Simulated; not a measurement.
## HfTaCN: what symmetry allows forces and stress to be

```yaml
crystal:
  lattice:
    - [1.60499, 0.92664, 5.18643]
    - [-1.60499, 0.92664, 5.18643]
    - [0.00000, -1.85328, 5.18643]
  atoms:
    - { symbol: Hf, position: [0.25574, 0.25574, 0.25574] }
    - { symbol: Ta, position: [0.74565, 0.74565, 0.74565] }
    - { symbol: C, position: [0.99653, 0.99653, 0.99653] }
    - { symbol: N, position: [0.50208, 0.50208, 0.50208] }
```

Theory: DFT PBE, scalar-relativistic, plane waves, PAW.

Settings: cutoff 420 eV, Γ-centred mesh 15×15×15 on the computed 4-atom cell, Gaussian smearing of 0.10 eV; no spin polarisation.

This distorted cell has space group R3m, with 6 operations.

Question: Without a calculation: in which directions can each atom feel a force?

Answer: A force must be left unchanged by every operation that keeps its atom in place, so it lies in the space that those operations leave fixed. Atoms that the group maps onto each other feel forces of one size.
```tsv
atom	site symmetry	operations at the site	equivalent to atom	allowed force (Cartesian)
Hf1	3m	6	1	along (0.00, 0.00, 1.00)
Ta2	3m	6	2	along (0.00, 0.00, 1.00)
C3	3m	6	3	along (0.00, 0.00, 1.00)
N4	3m	6	4	along (0.00, 0.00, 1.00)
```

That leaves 4 independent force components of 12, tied by 1 condition that the forces sum to zero, so 3 remain. A relaxation in this cell that keeps the symmetry moves the atoms in these directions alone.

Question: And the stress tensor?

Answer: It must be invariant under the point group, which leaves 2 independent components: yz, xz, xy vanish; xx = yy.

Question: Do the computed values obey this?

Answer: Yes. Forces (eV/Å):
```
Hf1  0.000  0.000 -1.577
Ta2  0.000  0.000  0.514
C3   0.000  0.000  2.124
N4   0.000  0.000 -1.061
```

Stress (GPa, compression positive, xx yy zz yz xz xy): -0.55 -0.55 5.47 0.00 0.00 0.00. The program imposes the same operations on density, forces and stress, so this confirms the analysis and is no independent test of the calculation.

Spin–orbit coupling is left out, which can shift energies with elements as heavy as these.

Time and hardware: the PBE single point behind this (4 atoms in its input) took 51 s of wall time on one thread (processor not recorded). Launch command: `dft run input.yaml --threads 1 --pin off --max-ram 1331MiB --backend cpu --events-out ev --progress --plain --runs-dir out`. The program was a development build.
